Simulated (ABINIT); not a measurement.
The system is HfPd.

```xyz
2
Lattice="3.3056 0.0000 0.0000 0.0000 3.3056 0.0000 0.0000 0.0000 3.3056" Properties=species:S:1:pos:R:3 pbc="T T T"
Hf    0.0000    0.0000    0.0000
Pd    1.6528    1.6528    1.6528
```

The cell comes from a database or a generator and needn't be the stable form of this composition.

Base run:

* Program: ABINIT 10.8.3 (patched build)
* Functional: revPBE
* Potentials or basis: JTH PAW PBE v2.0
* Cutoff: 626 eV
* k mesh: 8 × 8 × 8
* Occupations: fermi-dirac, width 0.05 eV
* Spin: no spin polarisation

Its results: band gap on the k mesh none (metal or under the smearing width); pressure 5.5 GPa.

Task: After a change of settings the same cell gave: band gap on the k mesh none (metal or under the smearing width); pressure -3.7 GPa. Which change was it?
A. functional from revPBE to LDA-PZ; potentials or basis from JTH PAW PBE v2.0 to JTH PAW LDA v2.0
B. functional from revPBE to AM05
C. functional from revPBE to PBEsol; potentials or basis from JTH PAW PBE v2.0 to PseudoDojo NC SR PBEsol v0.4.1 standard; cutoff from 626 eV to 1116 eV
D. functional from revPBE to LDA; potentials or basis from JTH PAW PBE v2.0 to PseudoDojo NC SR LDA v0.4.1 standard; cutoff from 626 eV to 1116 eV

Result: B.

AM05 binds more tightly than revPBE, so the same cell stands under less pressure.

Caveats: the PAW data sets were made with another functional, which shifts forces and pressure a little; spin-orbit coupling is left out, which moves the levels of the heavy elements.

Runs at the PBE level aren't shown here.

Wall times with 2 atoms in the input: PBEsol single point, 40 s; LDA-PZ band structure, 84 s; revPBE band structure, 98 s; AM05 band structure, 99 s; LDA band structure, 2.2 min; PBEsol band structure, 2.2 min. They ran on one thread of Arm Neoverse V2. Launch command: `abinit run.abi > log 2>&1`. The times give a sense of scale, and aren't a controlled comparison. The hosts were shared, so the times are rough.
